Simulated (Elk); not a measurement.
Crystal: ZnSe (Stilleite).

```
Se Zn
1.0
     0.00000    2.83380    2.83380
     2.83380    0.00000    2.83380
     2.83380    2.83380    0.00000
Se Zn
1 1
Direct
  0.75000 0.75000 0.75000
  0.00000 0.00000 0.00000
```

Base run:

| Quantity | Value |
| --- | --- |
| Program | Elk 11.2.3 (patched build) |
| Functional | LDA |
| Potentials or basis | APW+lo |
| rgkmax | 8 |
| k mesh | 8 × 8 × 8 |
| Occupations | fermi-dirac, width 0.05 eV |
| Spin | spin-orbit coupling, no magnetisation |

Its results: band gap on the k mesh 0.90 eV, direct.

Problem. The run is repeated on the same cell with these changes: spin from spin-orbit coupling, no magnetisation to no spin polarisation. What comes out?

Solution. Band gap on the k mesh 1.03 eV, direct.

Spin-orbit coupling splits the band edges, which narrows the gap.

Caveats: spin-orbit coupling enters by a second variation, which tends to give splittings of heavy p shells too low and no reliable volumes (some runs).

Not every run made on this cell is shown here.

Wall times with 2 atoms in the input: LDA band structure, 14 s; LDA band structure with spin-orbit coupling, 86 s. They ran on 4 threads of Arm Neoverse V2. Launch command: `OMP_NUM_THREADS=4 elk`. The times give a sense of scale, and aren't a controlled comparison. The hosts were shared, so the times are rough.
